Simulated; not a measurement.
The system is K.

```
K
1.0
     4.31044    0.00000    0.00000
     0.00000    4.31044    0.00000
     0.00000    0.00000    4.31044
K
1
Direct
  0.00000 0.00000 0.00000
```

This isn't the form of K at room conditions, which is bcc.

```yaml
Program: an electronic-structure code
Task: single point
Functional: PBE
Potentials_or_basis: built-in PAW
Cutoff: "420 eV (not typed: the program's choice for these potentials)"
k_mesh: 6 × 6 × 6
Occupations: fermi-dirac, width 0.05 eV
Spin: no spin polarisation
```

On this cell: pressure 0.0 GPa; band gap on the k mesh none (metal or under the smearing width).

The same run follows on a disturbed copy (cell strained at random at fixed volume):

```
CELL_PARAMETERS angstrom
4.28423 0.06629 -0.06315
0.06629 4.31050 -0.03863
-0.06315 -0.03863 4.33904
ATOMIC_POSITIONS crystal
K 0.99515 0.00013 0.00268
```

**Question.** What does the disturbed cell give?

**Answer.** The energy (extrapolated to zero smearing) moves by -1.8 meV/atom; pressure 0.0 GPa; band gap on the k mesh none (metal or under the smearing width).

Stress tensor (GPa, compression positive):
```
 0.02  0.08 -0.08
 0.08 -0.03 -0.04
-0.08 -0.04 -0.09
```

The energy falls, though the first cell shows no forces: that form is unstable against this distortion, unless noise or another electronic state is at work.

Of two timed runs behind this (PBE single point), the shorter needed 0.64 s of wall time and the longer 2.4 s, on 2 threads of Arm Neoverse V1. Launch command: `dft run input.yaml --threads 2 --pin off --max-ram 5120MiB --backend cpu --events-out ev --progress --plain --runs-dir out`. The hosts were shared with other jobs. The program was a development build.
